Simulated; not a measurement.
Input for the program (plane-wave DFT, PAW):

```yaml
crystal:
  lattice:
    - [-3.1673381147, 2.9002363688, 1.7618774626]
    - [3.0594581309, -2.9002363688, 1.551182647]
    - [3.1673381147, 2.9002363688, -1.7618774626]
  atoms:
    - { symbol: Hg, position: [0.2353279105, 0.6949785215, 0.4596506111] }
    - { symbol: Te, position: [0.0146720895, 0.0550214785, 0.0403493889] }
basis:
  ecutwfc: 500
kpoints:
  mp_grid: { grid: [14, 14, 14] }
hamiltonian:
  xc: r2scan
scf:
  occupations: { method: gaussian, width: 0.1 }
output:
  forces: true
  stress: true
  eigenvalues: true
```

Command:
```bash
dft run input.yaml --threads 1 --pin off --max-ram 2560MiB --backend cpu --events-out ev --progress --plain --runs-dir out
```

These are results of DFT r2SCAN, scalar-relativistic, plane waves, PAW, not measurements.

Part of what the program printed, abridged:

```
Pseudopotentials: kind: paw
Pseudopotential: Hg, paw, valence charge 20, recommended cutoff 500 eV (meta_gga)
Pseudopotential: Te, paw, valence charge 16, recommended cutoff 500 eV (meta_gga)
Functional definition: r2SCAN
Crystal: 2 atoms, lattice volume = 59.765 Å³
Basis set: ecut = 500 eV, 1523 PW (Γ), exchange–correlation on 144×144×144 points (64 copies of the dense FFT grid, shifted against one another)
Bands: 22, of which v1, the nominal top of the filled ones, is band 18 counted from 1 (17 counted from 0)
Symmetry: 2 space group operations
Space group: Cm (ITA 8), of the structure as read, at distance tolerance 3.9e-5 Å
k-points: 744 of 2744 (time reversal used)
Initial density: superposition of atomic densities (neutral atoms: chi_scale 0, normalization atom), corrected by the library's trained network
Initial wavefunctions: pseudopotential atomic-orbital guess
Functional: x = r2scan, c = r2scan; τ floored in thin density (d = 2e-4 eV/Å³)
SCF iter   1: F=—  HF=-20822.363817 eV  |F-HF|=—  |Δ(HF+E_count)|=         —  Δρ=6.29e-3  dr2=2.09e-2  dr2_τ=8.71e-3  ethr=1.77e-3  ⟨swp⟩=6.0  Hψ=76670  notcnv=0
SCF iter   2: F=—  HF=-20822.365787 eV  |F-HF|=—  |Δ(HF+E_count)|=   1.97e-3  Δρ=3.25e-3  dr2=5.13e-3  dr2_τ=5.53e-4  ethr=5.82e-5  ⟨swp⟩=2.0  Hψ=29495  notcnv=0  defer=5
SCF iter   3: F=—  HF=-20822.365539 eV  |F-HF|=—  |Δ(HF+E_count)|=   2.48e-4  Δρ=8.88e-4  dr2=6.45e-4  dr2_τ=8.88e-6  ethr=1.43e-5  ⟨swp⟩=2.0  Hψ=22108  notcnv=0  defer=5
SCF iter   4: F=—  HF=-20822.365572 eV  |F-HF|=—  |Δ(HF+E_count)|=   3.24e-5  Δρ=2.51e-4  dr2=8.15e-5  dr2_τ=2.58e-6  ethr=1.79e-6  ⟨swp⟩=2.0  Hψ=22624  notcnv=0  defer=5
SCF iter   5: F=—  HF=-20822.365594 eV  |F-HF|=—  |Δ(HF+E_count)|=   2.20e-5  Δρ=1.01e-4  dr2=9.72e-6  dr2_τ=2.73e-7  ethr=2.26e-7  ⟨swp⟩=2.5  Hψ=25193  notcnv=0  defer=5
SCF iter   6: F=—  HF=-20822.365595 eV  |F-HF|=—  |Δ(HF+E_count)|=   1.75e-6  Δρ=3.36e-5  dr2=1.25e-6  dr2_τ=2.39e-8  ethr=2.70e-8  ⟨swp⟩=2.2  Hψ=26376  notcnv=0  defer=5
SCF iter   7: F=—  HF=-20822.365596 eV  |F-HF|=—  |Δ(HF+E_count)|=   2.28e-7  Δρ=1.40e-5  dr2=2.17e-7  dr2_τ=3.99e-9  ethr=3.48e-9  ⟨swp⟩=2.1  Hψ=23425  notcnv=0  defer=5
SCF iter   8: F=-20822.365596 eV  HF=-20822.365596 eV  |F-HF|=1.36e-9  |Δ(HF+E_count)|=   4.78e-8  Δρ=3.74e-6  dr2=1.42e-8  dr2_τ=7.71e-10  ethr=2.78e-10  ⟨swp⟩=6.2  Hψ=70765  notcnv=0
SCF 1 converged in 8 iterations: F = -20822.365596 eV  dr2 = 1.42e-8
SCF converged after 8 iterations
Free energy (F): -20822.365596 eV
Harris-Foulkes:  -20822.365596 eV  (|F-HF|=1.36e-9)
Internal energy: -20822.359941 eV  (E = F + TS)
E sigma→0 (E₀):  -20822.362768 eV
Entropy (-TS):   -0.005655 eV (-2.827 meV/atom)
Fermi energy:    10.726689 eV
--- Per-component energies (eV) ---
  E_band       = -741.407790
  E_kinetic    = 784.083407
  E_local      = -4189.323830  (includes V_loc(G=0)·N_el)
  E_nonlocal   = -236.189530
  E_hartree    = 2063.199882
  E_xc         = -322.857788
  E_vxc        = -400.919119  (∫ρ·V_xc dr)
  E_paw        = -14658.129267  (= ΣΔE_a)
  E_vpaw       = -852.424681  (= ΣTr[D̂ρ^β])
  E_aug_tail   = 0.000353  (compensation charges beyond the density's cutoff)
  E_vtau       = 26.964023  (kinetic-family band-sum trace: ∫τ·v_τ [+ j·A + Jᵃ·Aᵃ] dr)
  E_ewald      = -4263.279096
  E_core_change = 0.135928  (= ΣΔE_core)
  E_smearing   = -0.005655  (= −TS)
--- Forces (eV/Å), atoms counted from 1 ---
  atom   1  Hg     1.27629756     0.00000000     0.38137274
  atom   2  Te    -1.27629470     0.00000000    -0.38137286
--- Stress (GPa, compression-positive) ---
        6.873091       0.000000       2.085185
        0.000000      -1.800129       0.000000
        2.085185       0.000000      -0.740038
  P = ⅓ Tr σ = 1.4443 GPa (14.443 kbar)
--- Band table (eV; the first three rows and the last of 744) ---
  k-point 0: bands = ["-106.8482", "-54.7188", "-54.6836", "-54.6596", "-27.4957", "-27.4707", "-27.4592", "-27.4253", "-27.4214", "-2.4766", "2.7485", "2.9626", "3.0000", "3.4863", "3.5583", "7.2196", "8.2884", "8.8507", "12.8109", "14.8770", "17.7566", "19.1053"]
  k-point 1: bands = ["-106.8482", "-54.7188", "-54.6836", "-54.6597", "-27.4957", "-27.4707", "-27.4592", "-27.4253", "-27.4214", "-2.4541", "2.7459", "2.9411", "3.0220", "3.4866", "3.5595", "6.8371", "8.4318", "9.1164", "12.7913", "14.9502", "17.4737", "19.0781"]
  k-point 2: bands = ["-106.8482", "-54.7188", "-54.6836", "-54.6597", "-27.4957", "-27.4707", "-27.4592", "-27.4253", "-27.4213", "-2.3894", "2.7388", "2.9090", "3.0560", "3.4873", "3.5632", "6.1602", "8.5902", "9.7133", "12.7369", "15.0989", "16.9382", "18.6708"]
  k-point 743: bands = ["-106.8481", "-54.7189", "-54.6836", "-54.6598", "-27.4955", "-27.4707", "-27.4586", "-27.4257", "-27.4202", "-1.8146", "2.7135", "3.3955", "3.4705", "3.5822", "3.8227", "4.7798", "6.1532", "7.6310", "12.5088", "16.9126", "19.6439", "19.8745"]
```

The calculation finished and met its thresholds.

Spin–orbit coupling is left out, which can shift energies with elements as heavy as these.

Time and hardware: the r2SCAN single point behind this (2 atoms in its input) needed 5.7 min of wall time on one thread (processor not recorded). The program was a development build.
